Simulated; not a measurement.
**Energy ranking of AlRu structures**

Computed with DFT PBE, scalar-relativistic, plane waves, PAW. Settings: cutoff 420 eV, Γ-centred meshes no coarser than 0.19 Å⁻¹ for metals and 0.3 Å⁻¹ for insulators (2π included), Gaussian smearing.

Temperature and zero-point effects are left out. Larger cells and other orderings weren't all tried, so the list isn't exhaustive. For metals, differences of a few meV/atom aren't resolved. No run is spin-polarised.

```
#                   started from         space group  atoms  V (Å³/atom)  ΔE (meV/atom)  gap on mesh (eV)
1                  database cell     Pm-3m (No. 221)      2         13.5              0              0.00
2  nickel arsenide type, changed  P6_3/mmc (No. 194)      4         14.2            272              0.00
```

The lowest structure: Space group Pm-3m (No. 221), cubic, a = 3.003 Å. Around Al lie 8 Ru at 2.60 Å and 6 Al at 3.00 Å; Ru is coordinated by 8 Al at 2.60 Å and 6 Ru at 3.00 Å. Its energy against the elements is -0.64 eV/atom. Energies over the elements count from the lowest elemental structures computed at the same level, with no empirical corrections.

```cif
data_structure
_symmetry_space_group_name_H-M 'Pm-3m'
_symmetry_Int_Tables_number 221
_cell_length_a 3.0034
_cell_length_b 3.0034
_cell_length_c 3.0034
_cell_angle_alpha 90.000
_cell_angle_beta 90.000
_cell_angle_gamma 90.000
_cell_volume 27.09
loop_
_atom_site_label
_atom_site_type_symbol
_atom_site_symmetry_multiplicity
_atom_site_Wyckoff_symbol
_atom_site_fract_x
_atom_site_fract_y
_atom_site_fract_z
_atom_site_occupancy
Al1 Al 1 a 0.00000 0.00000 0.00000 1
Ru1 Ru 1 b 0.50000 0.50000 0.50000 1
```

The second: Space group P6_3/mmc (No. 194), hexagonal, a = 2.877 Å, c = 7.910 Å. Around Al lie 6 Ru at 2.58 Å and 6 Al at 2.88 Å; Ru has 6 Al at 2.58 Å and 6 Ru at 2.88 Å.

Time and hardware: 10 of the runs behind this took 1.2 to 34 s of wall time each (median 7.3 s), on 1 to 4 threads of various AMD EPYC, Arm Neoverse and Intel Xeon processors (where recorded). Some hosts were shared, and the program was a development build.
